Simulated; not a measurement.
# NbH2: compression at zero temperature

An exercise on one series of results from a longer session: the logs are not shown, and one member is left open.

Method: DFT PBE, scalar-relativistic, plane waves, PAW.

1 further run of the same task is left out (set aside as unsound or not needed).

### Starting point

The structure is cubic, space group Fm-3m (No. 225). The conventional cell has a = 4.560 Å, b = 4.560 Å, c = 4.560 Å, α = 90.00°, β = 90.00°, γ = 90.00°. Around Nb (site symmetry m-3m) lie 8 H at 1.97 Å. Around H (site symmetry -43m) lie 4 Nb at 1.97 Å.

Structure file:

```cif
data_structure
_symmetry_space_group_name_H-M 'P 1'
_symmetry_Int_Tables_number 1
_cell_length_a 3.2243
_cell_length_b 3.2243
_cell_length_c 3.2243
_cell_angle_alpha 60.000
_cell_angle_beta 60.000
_cell_angle_gamma 60.000
_cell_volume 23.70
loop_
_atom_site_label
_atom_site_type_symbol
_atom_site_fract_x
_atom_site_fract_y
_atom_site_fract_z
_atom_site_occupancy
Nb1 Nb 0.00000 0.00000 0.00000 1
H1 H 0.25000 0.25000 0.25000 1
H2 H 0.75000 0.75000 0.75000 1
```

This cell was relaxed beforehand with the same method: volume 7.90 Å³/atom, gap on the mesh none (metal).

Set-up of the first run:

The input, input.yaml:

```yaml
crystal:
  lattice:
    - [0.0, 2.2945709551, 2.2945709551]
    - [2.2945709551, 0.0, 2.2945709551]
    - [2.2945709551, 2.2945709551, 0.0]
  atoms:
    - { symbol: Nb, position: [0.0, 0.0, 0.0] }
    - { symbol: H, position: [0.25, 0.25, 0.25] }
    - { symbol: H, position: [0.75, 0.75, 0.75] }
basis:
  ecutwfc: 420
kpoints:
  mp_grid: { grid: [16, 16, 16] }
hamiltonian:
  xc: pbe
scf:
  occupations: { method: gaussian, width: 0.1 }
output:
  forces: true
  stress: true
  eigenvalues: true
relax:
  adjacent_minimum: "off"
  f_tol: 0.008
  max_steps: 50
  cell: { stress_tol: 0.08, p_target: -2.0 }
```

Steps of the session up to this table: Relaxing at -2 GPa; Relaxing at 2 GPa; Relaxing at 5 GPa; Relaxing at 10 GPa; Relaxing at 20 GPa; Relaxing at 40 GPa.

One of the session's tables, all rows but one given; the rest of the session is left out.

Lengths are those of the vectors of the cell that was run:

| P (GPa) | V (Å³/atom) | a (Å) | b (Å) | c (Å) | ΔH (eV/atom) |
| --- | --- | --- | --- | --- | --- |
| -2 | 7.99 | 3.237 | 3.237 | 3.237 | -0.099 |
| 0 | 7.90 | 3.224 | 3.224 | 3.224 | 0.000 |
| 2 | 7.82 | 3.213 | 3.213 | 3.213 | 0.098 |
| 5 | 7.69 | 3.196 | 3.196 | 3.196 | 0.243 |
| 10 | 7.51 | 3.170 | 3.170 | 3.170 | 0.480 |
| 20 | ? | ? | ? | ? | ? |
| 40 | 6.72 | 3.055 | 3.055 | 3.055 | 1.807 |

Estimate the missing values for P (GPa) = 20.

Worked estimate for «V (Å³/atom)». A straight line through the neighbours (10, 7.51) and (40, 6.72) gives 7.51 + (6.72 − 7.51) × (20 − 10) / (40 − 10) = 7.25; a parabola fitted to 3 rows on both sides gives 7.19.

**Answer.** V (Å³/atom): 7.20; a (Å): 3.126; b (Å): 3.126; c (Å): 3.126; ΔH (eV/atom): 0.939. In «V (Å³/atom)» the line misses by +0.05 and the parabola by -0.01.

ΔH is E + PV over the energy at zero pressure; a, b and c are the vectors of the computed cell. 

Caveats from the session: Other structures may take over in this range; these runs cannot find them.

Timing: 7 timed runs behind this (inputs of 3 atoms) took 3.1 to 13 s of wall time each (median 11 s), on 1 to 4 threads of Arm Neoverse V1 (where recorded). Of these: PBE cell relaxation, 3.1 s on 4 threads. Some hosts were shared with other jobs. The program was a development build.
